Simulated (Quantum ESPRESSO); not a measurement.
# TlBiSe2 under changes of volume

One of the cells (29.513 Å³/atom); the others are scaled copies at fixed shape and fractional positions:

```
CELL_PARAMETERS angstrom
2.12679 1.22790 7.53407
-2.12679 1.22790 7.53407
0.00000 -2.45581 7.53407
ATOMIC_POSITIONS crystal
Bi 0.00000 0.00000 0.00000
Tl 0.50000 0.50000 0.50000
Se 0.26120 0.26120 0.26120
Se 0.73880 0.73880 0.73880
```

The cell comes from a database or a generator and needn't be the stable form of this composition.

| Quantity | Value |
| --- | --- |
| Program | Quantum ESPRESSO 7.5 |
| Functional | LDA |
| Potentials or basis | PseudoDojo 0.4.1 SR LDA standard |
| Cutoff | 1170 eV |
| Density cutoff | 4680 eV |
| k mesh | 4 × 4 × 4 |
| Occupations | fermi-dirac, width 0.05 eV |
| Spin | no spin polarisation |

| volume (Å³/atom) | energy over the lowest point (meV/atom) | pressure (GPa) | largest force (eV/Å) |
| --- | --- | --- | --- |
| 28.308 | 0.00 | -0.3 | 0.383 |
| 28.911 | 3.07 | -1.4 | 0.270 |
| 29.513 | 9.98 | -2.3 | 0.166 |
| 30.115 | 20.31 | -3.2 | 0.070 |
| 30.717 | ? | ? | ? |

**Question.** What does the run at 30.717 Å³/atom give?

**Answer.** Energy over the lowest point 33.68 meV/atom; pressure -3.9 GPa; largest force 0.018 eV/Å.

Worked out: A Birch-Murnaghan fit of order 2 (a polynomial in V^(-2/3)) to the other rows has its minimum at 28.17 Å³/atom, just outside them, with B0 = V·E''(V) = 54 GPa at fixed shape and positions, which overstates the stiffness. It gives 33.74 meV/atom at 30.717 Å³/atom, against the run's 33.68, and -dE/dV = -4.0 GPa, against -3.9.

Energies are extrapolated to zero smearing.

Caveats: all runs use coarse meshes.

Cost: 5 timed runs behind this (LDA single point; inputs of 4 atoms) took 5.3 to 5.4 min of wall time each (median 5.4 min), on one thread of Arm Neoverse V1. Launch command: `OMP_NUM_THREADS=1 pw.x -in pw.in > pw.out`. The hosts were shared, so the times are rough.
